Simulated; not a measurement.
Cell and atoms are relaxed with the symmetry kept. Start:

Space group Cccm (No. 66). a = 4.165 Å, b = 4.176 Å, c = 5.151 Å, α = 90.00°, β = 90.00°, γ = 90.00°
```json
{"atom": "Cu", "site": "4f", "symmetry": "..2/m", "x": "0.7500", "y": "0.2500", "z": "0.0000"}
{"atom": "O", "site": "4b", "symmetry": "222", "x": "0.0000", "y": "0.5000", "z": "0.2500"}
```

Computed with an electronic-structure code, DFT PBE+D3(BJ), scalar-relativistic, plane waves, PAW.

Cutoff 420 eV; k points 14×14×8 on the computed 4-atom cell (Γ-centred); Gaussian smearing, width 0.10 eV; no spin polarisation.

**Question.** What does it relax to?

**Answer.** The volume falls by 0.30 Å³/atom to 10.90 Å³/atom, and the energy falls by 3.6 meV/atom. Final structure:
```yaml
crystal:
  lattice:
    - [2.05253, -2.05762, 0.16088]
    - [2.05253, 2.05762, 0.16088]
    - [-0.40251, 0.00000, 5.12814]
  atoms:
    - { symbol: Cu, position: [0.00000, 0.50000, 0.00000] }
    - { symbol: Cu, position: [0.50000, 0.00000, 0.50000] }
    - { symbol: O, position: [0.50003, 0.49997, 0.25000] }
    - { symbol: O, position: [0.49997, 0.50003, 0.75000] }
```

Spin polarisation was left out, and a magnetic state may lie lower.

This form isn't the usual stable structure of the compound.

Cost: 1 run of about 3.4 core-minutes, on Arm Neoverse V1 (shared hosts).